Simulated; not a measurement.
# HBr: crystal against free molecules

Computed with an electronic-structure code, DFT PBE+D3(BJ), scalar-relativistic, plane waves, PAW.

Cutoff 420 eV; k points 6×6×4 on the computed 4-atom cell (Γ-centred); Gaussian smearing, width 0.02 eV; no spin polarisation.

The relaxed primitive cell holds 2 HBr (symmetry kept; residual pressure 0.00 GPa). Each molecule is also computed alone in a box with 9 Å or more between images, first as cut from the crystal, then relaxed.

```cif
data_structure
_symmetry_space_group_name_H-M 'Cmc2_1'
_symmetry_Int_Tables_number 36
_cell_length_a 6.3935
_cell_length_b 5.2702
_cell_length_c 5.3413
_cell_angle_alpha 90.000
_cell_angle_beta 90.000
_cell_angle_gamma 90.000
_cell_volume 179.97
loop_
_atom_site_label
_atom_site_type_symbol
_atom_site_symmetry_multiplicity
_atom_site_Wyckoff_symbol
_atom_site_fract_x
_atom_site_fract_y
_atom_site_fract_z
_atom_site_occupancy
H1 H 4 a 0.50000 0.44897 0.81254 1
Br1 Br 4 a 0.50000 0.25230 0.00846 1
```

Task: What is the lattice energy?

Result: -0.330 eV (-31.8 kJ/mol) a molecule against the relaxed free molecules, without zero-point or thermal terms. Free molecules keep the site symmetry that they have in the crystal, and one conformer stands for all of a formula. The molecules are strained by 0.020 eV each in the crystal, which takes 45.0 Å³ a molecule. The gap on the mesh is 4.72 eV in the crystal and 5.87 eV between the free molecule's highest filled and lowest empty level.

Cost: 3 runs of about 0.97 core-minutes in all, on Arm Neoverse V1 (shared hosts).